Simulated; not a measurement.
Space group P-6m2 (No. 187). a = 3.323 Å, b = 3.323 Å, c = 8.712 Å, α = 90.00°, β = 90.00°, γ = 120.00°
```
atom site symmetry x y z
  Nb    1f      -6m2  0.6667  0.3333  0.5000
  In    1c      -6m2  0.3333  0.6667  0.0000
   S    2h       3m.  0.3333  0.6667  0.6790
```

Equation of state of this NbInS2 structure (not necessarily the ground state), with shape and atoms relaxed at each volume where symmetry leaves them free. It has no gap at any of these volumes. Method: DFT r2SCAN, scalar-relativistic, plane waves, PAW.

Cutoff 500 eV; k points 15×15×6 on the computed 4-atom cell (Γ-centred); Gaussian smearing, width 0.10 eV; no spin polarisation.

```tsv
V (Å³/atom)	E − E(largest V) (meV/atom)	P (GPa)
19.579	2.85	4.16
20.204	-8.49	1.81
20.829	-11.68	-0.02
21.454	-8.53	-1.52
22.079	0.00	-2.74
```

Question: Fit a third-order Birch–Murnaghan equation to E(V).

Answer: V0 = 20.81 Å³/atom, B0 = 56 GPa, B0' = 6.1.

Cost: 5 runs of about 20 core-minutes in all, on Arm Neoverse V1 (shared hosts).